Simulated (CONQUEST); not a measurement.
The system is LaP.

```
CELL_PARAMETERS angstrom
4.26032 0.00000 0.00000
0.00000 4.26032 0.00000
0.00000 0.00000 6.02500
ATOMIC_POSITIONS crystal
La 0.00000 0.00000 0.00000
La 0.50000 0.50000 0.50000
P 0.00000 0.00000 0.50000
P 0.50000 0.50000 0.00000
```

* Program: CONQUEST 1.3
* Task: single point
* Functional: PBEsol
* Potentials or basis: PseudoDojo NC PBEsol, DZP, grid cutoff 120 Ha
* k mesh: 6 × 6 × 5
* Occupations: fermi-dirac, width 0.05 eV
* Spin: no spin polarisation

On this cell: pressure -1.4 GPa; largest force zero by symmetry; band gap on the k mesh none (metal or under the smearing width).

The same run follows on a disturbed copy (atoms moved at random, drawn with an rms of 0.05 Å):

```
CELL_PARAMETERS angstrom
4.26032 0.00000 0.00000
0.00000 4.26032 0.00000
0.00000 0.00000 6.02500
ATOMIC_POSITIONS crystal
La 0.49991 0.50882 0.50251
La 0.99991 0.00882 0.00251
P 0.49779 0.49355 0.99346
P 0.99779 0.99355 0.49346
```

What does the disturbed cell give?

The energy (extrapolated to zero smearing) moves by +4.6 meV/atom; pressure -1.2 GPa; largest force 0.217 eV/Å; band gap on the k mesh none (metal or under the smearing width).

Forces in eV/Å, atoms in the order of the input:
```
La  -0.022 -0.176 -0.125
La  -0.022 -0.176 -0.125
P    0.025  0.158  0.143
P    0.025  0.158  0.143
```

The forces don't sum to zero, so they hold noise of the program's grid.

Caveats: the box holds several primitive cells, so bands are folded and the points are those of the box's own zone; the basis of atomic orbitals isn't converged, which shifts pressures, moduli and gaps; the run breaks the cell's symmetry a little (some runs).

Of two timed runs behind this (PBEsol single point), the shorter took 62 s of wall time and the longer 66 s, on one thread of Intel Xeon 6975P-C (Granite Rapids). Launch command: `OMP_NUM_THREADS=1 Conquest`. The hosts were shared, so the times are rough.
